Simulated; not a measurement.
## Why doesn't this Ni calculation finish?

The cell (1 atom) is Ni as an experimental structure (space group Fm-3m). Source: COD entry 9012984; it may be a high-temperature, high-pressure or metastable form.

The calculation used DFT, r2SCAN, PAW, plane waves, scalar-relativistic.

```yaml
crystal:
  lattice:
    - [0.0, 1.76735, 1.76735]
    - [1.76735, 0.0, 1.76735]
    - [1.76735, 1.76735, 0.0]
  atoms:
    - { symbol: Ni, position: [0.0, 0.0, 0.0], spin: 2.0 }
magnetization:
  spin_polarized: true
hamiltonian:
  xc: r2scan
  pseudopotentials: { kind: paw }
basis:
  ecutwfc: 500
kpoints:
  mp_grid: { grid: [12, 12, 12] }
scf:
  occupations: { method: fermi_dirac, width: 0.05 }
  lower_state_search: "off"
  algorithm: density_mixing
  max_iter: 70
  mixing: { algorithm: anderson, ndim: 1, beta: 0.7, preconditioner: none }
output:
  forces: true
  stress: true
```

The starting density is a sum of atomic densities.

r2SCAN tends to overstate moments and magnetic energies in itinerant metals. With one magnetic atom in the cell its copies can only be parallel; orders in a larger cell may lie lower. Only one magnetic start was run, with no search, so the state need not be the lowest.

Launched as:
```sh
dft run input.yaml --threads 2 --pin off --max-ram 5120MiB --backend cpu --events-out ev --progress --plain --runs-dir out
```

Time: 19 s on 2 threads of Arm Neoverse V2 (shared host), peak memory 0.26 GiB.

```
SCF iter   1: F=-5845.170391 eV  HF=-5844.870664 eV  |F-HF|=3.00e-1  |Δ(HF+E_count)|=         —  Δρ=1.07e-1 (↑8.79e-2 ↓1.07e-1)  dr2=2.48e-2  dr2_τ=1.64e-2  dr2_m=9.54e-1  M=1.058 μB ∫|m|=1.192 μB  β_m=1.48  ethr=1.40e-4  ⟨swp⟩=1.0  Hψ=14755  notcnv=0
Mixer restart at iter 1: flushing history
spin-set hold released at iteration 1 (the charge has settled, or the pull on large starting moments outlasts its swing): the magnetisation degrees of freedom join the quasi-Newton model from the next iteration; the mixer history was flushed
SCF iter   2: F=-5845.242786 eV  HF=-5844.673037 eV  |F-HF|=5.70e-1  |Δ(HF+E_count)|=   1.98e-1  Δρ=2.62e-2 (↑2.62e-2 ↓2.24e-2)  dr2=4.66e-3  dr2_τ=5.39e-4  dr2_m=5.46e-2  M=0.805 μB ∫|m|=1.117 μB  β_m=2.06  ethr=1.38e-4  ⟨swp⟩=3.1  Hψ=5304  notcnv=0
SCF iter   3: F=-5845.274564 eV  HF=-5845.247086 eV  |F-HF|=2.75e-2  |Δ(HF+E_count)|=   5.74e-1  Δρ=4.08e-2 (↑3.15e-2 ↓4.08e-2)  dr2=7.00e-3  dr2_τ=4.46e-4  dr2_m=1.30e-1  M=0.788 μB ∫|m|=1.020 μB  β_m=2.80  ethr=2.59e-5  ⟨swp⟩=3.0  Hψ=5802  notcnv=0  defer=5
SCF iter   4: F=-5845.263376 eV  HF=-5844.760370 eV  |F-HF|=5.03e-1  |Δ(HF+E_count)|=   4.87e-1  Δρ=6.40e-2 (↑5.33e-2 ↓6.40e-2)  dr2=7.45e-3  dr2_τ=2.45e-3  dr2_m=3.47e-1  M=0.768 μB ∫|m|=0.975 μB  β_m=0.70  ethr=2.59e-5  ⟨swp⟩=3.0  Hψ=6463  notcnv=0  defer=46
SCF iter   5: F=-5845.242879 eV  HF=-5845.239934 eV  |F-HF|=2.95e-3  |Δ(HF+E_count)|=   4.80e-1  Δρ=2.67e-2 (↑2.67e-2 ↓5.67e-3)  dr2=5.18e-2  dr2_τ=3.26e-4  dr2_m=1.58e-2  M=0.738 μB ∫|m|=0.942 μB  β_m=2.80  ethr=2.59e-5  ⟨swp⟩=3.0  Hψ=5925  notcnv=0  defer=59
SCF iter   6: F=-5845.084569 eV  HF=-5845.299561 eV  |F-HF|=2.15e-1  |Δ(HF+E_count)|=   5.96e-2  Δρ=4.81e-2 (↑4.81e-2 ↓1.83e-2)  dr2=2.52e-1  dr2_τ=4.40e-4  dr2_m=2.72e-2  M=0.795 μB ∫|m|=0.978 μB  β_m=2.80  ethr=2.59e-5  ⟨swp⟩=3.2  Hψ=6416  notcnv=0  defer=61
SCF iter   7: F=-5844.306181 eV  HF=-5845.472936 eV  |F-HF|=1.17e0  |Δ(HF+E_count)|=   1.73e-1  Δρ=8.56e-2 (↑8.56e-2 ↓5.97e-2)  dr2=1.24e0  dr2_τ=1.63e-3  dr2_m=2.36e-2  M=0.698 μB ∫|m|=0.875 μB  β_m=2.80  ethr=2.59e-5  ⟨swp⟩=4.0  Hψ=7680  notcnv=0  defer=60
SCF iter   8: F=-5840.749125 eV  HF=-5846.542631 eV  |F-HF|=5.79e0  |Δ(HF+E_count)|=    1.07e0  Δρ=1.61e-1 (↑1.61e-1 ↓1.52e-1)  dr2=5.83e0  dr2_τ=7.00e-3  dr2_m=1.50e-2  M=0.849 μB ∫|m|=1.021 μB  β_m=2.80  ethr=2.59e-5  ⟨swp⟩=4.8  Hψ=8956  notcnv=0  defer=63
[... 52 iterations left out ...]
SCF iter  61: F=-5562.109013 eV  HF=-6125.388359 eV  |F-HF|=5.63e2  |Δ(HF+E_count)|=    9.65e1  Δρ=1.47e0 (↑1.47e0 ↓1.47e0)  dr2=4.88e2  dr2_τ=1.20e0  dr2_m=2.01e-10  M=0.000 μB ∫|m|=0.000 μB  β_m=0.70  ethr=2.59e-5  ⟨swp⟩=6.8  Hψ=11614  notcnv=0  defer=96
SCF iter  62: F=-5466.445252 eV  HF=-6028.856206 eV  |F-HF|=5.62e2  |Δ(HF+E_count)|=    9.65e1  Δρ=1.47e0 (↑1.47e0 ↓1.47e0)  dr2=4.88e2  dr2_τ=1.62e0  dr2_m=2.11e-10  M=0.000 μB ∫|m|=0.000 μB  β_m=0.70  ethr=2.59e-5  ⟨swp⟩=7.5  Hψ=13296  notcnv=0  defer=145
SCF iter  63: F=-5562.107761 eV  HF=-6125.390038 eV  |F-HF|=5.63e2  |Δ(HF+E_count)|=    9.65e1  Δρ=1.47e0 (↑1.47e0 ↓1.47e0)  dr2=4.88e2  dr2_τ=1.20e0  dr2_m=2.18e-10  M=0.000 μB ∫|m|=0.000 μB  β_m=0.70  ethr=2.59e-5  ⟨swp⟩=6.8  Hψ=11597  notcnv=0  defer=96
SCF iter  64: F=-5466.445347 eV  HF=-6028.856594 eV  |F-HF|=5.62e2  |Δ(HF+E_count)|=    9.65e1  Δρ=1.47e0 (↑1.47e0 ↓1.47e0)  dr2=4.88e2  dr2_τ=1.62e0  dr2_m=9.89e-11  M=0.000 μB ∫|m|=0.000 μB  β_m=0.70  ethr=2.59e-5  ⟨swp⟩=7.5  Hψ=13273  notcnv=0  defer=144
SCF iter  65: F=-5562.107613 eV  HF=-6125.389868 eV  |F-HF|=5.63e2  |Δ(HF+E_count)|=    9.65e1  Δρ=1.47e0 (↑1.47e0 ↓1.47e0)  dr2=4.88e2  dr2_τ=1.20e0  dr2_m=9.07e-11  M=0.000 μB ∫|m|=0.000 μB  β_m=0.70  ethr=2.59e-5  ⟨swp⟩=6.8  Hψ=11591  notcnv=0  defer=96
SCF iter  66: F=-5466.444628 eV  HF=-6028.856755 eV  |F-HF|=5.62e2  |Δ(HF+E_count)|=    9.65e1  Δρ=1.47e0 (↑1.47e0 ↓1.47e0)  dr2=4.88e2  dr2_τ=1.62e0  dr2_m=1.29e-10  M=-0.000 μB ∫|m|=0.000 μB  β_m=0.70  ethr=2.59e-5  ⟨swp⟩=7.4  Hψ=13191  notcnv=0  defer=144
SCF iter  67: F=-5562.107066 eV  HF=-6125.390333 eV  |F-HF|=5.63e2  |Δ(HF+E_count)|=    9.65e1  Δρ=1.47e0 (↑1.47e0 ↓1.47e0)  dr2=4.88e2  dr2_τ=1.20e0  dr2_m=1.56e-10  M=0.000 μB ∫|m|=0.000 μB  β_m=0.70  ethr=2.59e-5  ⟨swp⟩=6.7  Hψ=11546  notcnv=0  defer=96
SCF iter  68: F=-5466.444770 eV  HF=-6028.857039 eV  |F-HF|=5.62e2  |Δ(HF+E_count)|=    9.65e1  Δρ=1.47e0 (↑1.47e0 ↓1.47e0)  dr2=4.88e2  dr2_τ=1.62e0  dr2_m=9.92e-12  M=0.000 μB ∫|m|=0.000 μB  β_m=0.70  ethr=2.59e-5  ⟨swp⟩=12.9  Hψ=34941  notcnv=0
SCF iter  69: F=-5562.108814 eV  HF=-6125.390150 eV  |F-HF|=5.63e2  |Δ(HF+E_count)|=    9.65e1  Δρ=1.47e0 (↑1.47e0 ↓1.47e0)  dr2=4.88e2  dr2_τ=1.20e0  dr2_m=3.77e-12  M=0.000 μB ∫|m|=0.000 μB  β_m=0.70  ethr=2.59e-5  ⟨swp⟩=9.8  Hψ=34221  notcnv=0
SCF iter  70: F=-5466.446256 eV  HF=-6028.855769 eV  |F-HF|=5.62e2  |Δ(HF+E_count)|=    9.65e1  Δρ=1.47e0 (↑1.47e0 ↓1.47e0)  dr2=4.88e2  dr2_τ=1.62e0  dr2_m=1.68e-13  M=0.000 μB ∫|m|=0.000 μB  β_m=1.04  ethr=2.59e-5  ⟨swp⟩=12.8  Hψ=39545  notcnv=0
did not converge after 70 iterations: dr2 = 4.88e2 (threshold 1.00e-7), under the density mixer `anderson` [...]
```

Problem. Diagnose the failure and say what to change.

Solution. The run falls into a cycle of 2 steps and the residual stays around 5e+02 eV: the energy estimate swings by 97 eV, as each step overshoots and the next one undoes it. The setting at fault is “linear mixing, β 0.7, no preconditioner”: with the default settings (Broyden mixing, preconditioner none) the same cell converges in 12 iterations, spin-polarised, site moments Ni1 0.82 μB, total 0.75 μB per cell, no gap on the k-mesh. The step is too long for the response of this metal; Kerker's filter doesn't cure it, so long-wavelength sloshing isn't the whole cause. Changes that cure it: a switch to direct minimisation allowed after 20 iterations, with a limit of 70 (29 iterations); β lowered to 0.175 (65 iterations); mixing history raised to 8 (13 iterations). No help: Kerker preconditioner added (cycles, last residual 9e+01 eV).
